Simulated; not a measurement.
NbAgO3:

```
Ag Nb O
1.0
     4.02399    0.00000    0.00000
     0.00000    4.02399    0.00000
     0.00000    0.00000    4.02399
Ag Nb O
1 1 3
Cartesian
  2.0120 2.0120 2.0120
  0.0000 0.0000 0.0000
  0.0000 0.0000 2.0120
  0.0000 2.0120 0.0000
  2.0120 0.0000 0.0000
```

The cell comes from a database or a generator and needn't be the stable form of this composition.

Base run:

| Item | Value |
| --- | --- |
| Program | unnamed code |
| Functional | HSE06 |
| Potentials or basis | built-in PAW |
| Cutoff | 420 eV (not typed: the program's choice for these potentials) |
| k mesh | 6 × 6 × 6 |
| Occupations | fermi-dirac, width 0.05 eV |
| Spin | no spin polarisation |

Its results: band gap on the k mesh 2.61 eV, indirect (least direct gap 2.95 eV); pressure -10.6 GPa.

Q: The run is repeated on the same cell with these changes: functional from HSE06 to PBE0. What comes out?

A: Band gap on the k mesh 3.35 eV, indirect (least direct gap 3.67 eV); pressure -10.8 GPa.

Caveats: the PAW data sets come from PBE, with cores solved anew for the run's functional, which leaves a small shift of forces and pressure; the thresholds are loose for stress.

Wall-clock times with 5 atoms in the input: HSE06 band structure, 70 s; PBE0 band structure, 95 s. They ran on one NVIDIA H100 GPU, with 2 threads of AMD EPYC 7R13 (Zen 3). The times give a sense of scale, and aren't a controlled comparison. The hosts were shared, and the program was a development build.
